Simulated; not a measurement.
**Migration of K in Si**

Theory: DFT PBEsol, scalar-relativistic, plane waves, PAW. (420 eV cutoff, 2×2×2 k-mesh, shifted by half a step, Gaussian smearing of 0.02 eV, no spin polarisation)

Host crystal, relaxed:

```
Si
1.0
     0.00000    2.71692    2.71692
     2.71692    0.00000    2.71692
     2.71692    2.71692    0.00000
Si
2
Cartesian
  4.0754 4.0754 4.0754
  2.7169 2.7169 2.7169
```

In a supercell of 32 host sites with charge +1, interstitial K hops to an equivalent place, moving 2.35 Å between the relaxed ends. Climbing-image nudged elastic band at fixed cell with images 0 (start) to 6 (end), the path measured over all atoms, converged to 0.05 eV/Å; the order of the saddle wasn't checked, and the small cell leaves errors of about a tenth of an eV.

Supercell rows in host cell vectors: 1 1 -3; -3 1 1; 1 1 1. K was set at (0.000, 0.000, 0.000) of the host cell.

At the relaxed start K has 4 Si at 2.57 Å, 6 Si at 2.81 Å.

**Question.** How high is the barrier, and where does the atom pass?

**Answer.** 1.60 eV at image 3, where K has 6 Si at 2.54 Å.

Cost: 1 run of about 4.1 core-minutes, on AMD EPYC 9R45 (Zen 5) (shared hosts).